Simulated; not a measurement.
Space group Pm-3m (No. 221). a = 3.005 Å, b = 3.005 Å, c = 3.005 Å, α = 90.00°, β = 90.00°, γ = 90.00°
```json
{"atom": "V", "site": "1b", "symmetry": "m-3m", "x": "0.5000", "y": "0.5000", "z": "0.5000"}
{"atom": "Ru", "site": "1a", "symmetry": "m-3m", "x": "0.0000", "y": "0.0000", "z": "0.0000"}
```

Equation of state of this VRu structure (not necessarily the ground state), with shape and atoms relaxed at each volume where symmetry leaves them free. It has no gap at any of these volumes. Level of theory: DFT PBE, scalar-relativistic, plane waves, PAW.

Settings: cutoff 420 eV, Γ-centred mesh 14×14×14 on the computed 2-atom cell, Gaussian smearing of 0.10 eV; no spin polarisation.

```tsv
V (Å³/atom)	E − E(largest V) (meV/atom)	P (GPa)
11.937	101.40	42.47
12.344	11.14	29.10
12.750	-47.78	17.75
13.157	-80.11	8.13
13.564	-89.90	-0.03
13.971	-80.57	-6.95
14.378	-55.04	-12.82
14.921	0.00	-19.25
```

Task: Fit a third-order Birch–Murnaghan equation to E(V).

Result: V0 = 13.56 Å³/atom, B0 = 251 GPa, B0' = 4.5.

Timing: 8 of the runs behind this (inputs of 2 atoms) needed 25 to 46 s of wall time each (median 28 s), on one thread of Arm Neoverse V2 (where recorded). Some hosts were shared, so the times are rough. The program was a development build.
